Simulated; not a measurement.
## TiSi: the effect of Hubbard term

TiSi:

```xyz
2
Lattice="3.7989 0.0000 0.0000 0.0000 1.8067 2.1395 0.0000 -1.8067 2.1395" Properties=species:S:1:pos:R:3 pbc="T T T"
Ti    0.0000    0.0000    0.1919
Si    1.8995    0.0000    2.3819
```

The cell comes from a database or a generator and needn't be the stable form of this composition.

Alike in all runs:

| Property | Result |
| --- | --- |
| Program | unnamed code |
| Task | single point |
| Functional | PBEsol |
| Potentials or basis | built-in PAW |
| Cutoff | 420 eV (not typed: the program's choice for these potentials) |
| k mesh | 7 × 10 × 10 |
| Occupations | fermi-dirac, width 0.05 eV |
| Spin | no spin polarisation |
| Hubbard projectors | ortho-atomic (the default) |
| Double counting | fll (the default) |

```tsv
Hubbard term	pressure (GPa)	largest force (eV/Å)
none	-4.5	0.04
Ti d U = 2 eV	?	?
Ti d U = 3 eV	0.0	0.05
Ti d U = 4 eV	2.3	0.06
Ti d U = 5 eV	4.9	0.08
Ti d U = 6 eV	8.1	0.09
Ti d U = 8 eV	17.8	0.12
```

Task: What does the run with Hubbard term Ti d U = 2 eV give?

Result: Pressure -1.8 GPa; largest force 0.05 eV/Å.

Worked out: A parabola through the other rows of the pressure, of slope 1.6 GPa per eV there, gives -2.3 GPa, against the run's -1.8. A parabola through the other rows of the largest force, of slope 0.00609 eV/Å per eV there, gives 0.05 eV/Å, against the run's 0.05.

Caveats: the PAW data sets come from PBE, with cores solved anew for the run's functional, which leaves a small shift of forces and pressure; U without spin polarisation on a metal has little footing (some runs); the U is typed as a test and isn't derived for this compound (some runs).

Runs at the PBE level aren't shown here.

Wall times with 2 atoms in the input: PBEsol single point, 3.7 s; PBEsol+U single point (6 runs), 4.5 to 6.6 s each. They ran on 2 threads of Arm Neoverse V1. Launch command: `dft run input.yaml --threads 2 --pin off --max-ram 5632MiB --backend cpu --events-out ev --progress --plain --runs-dir out`. The times give a sense of scale, and aren't a controlled comparison. The hosts were shared, so the times are rough. The program was a development build.
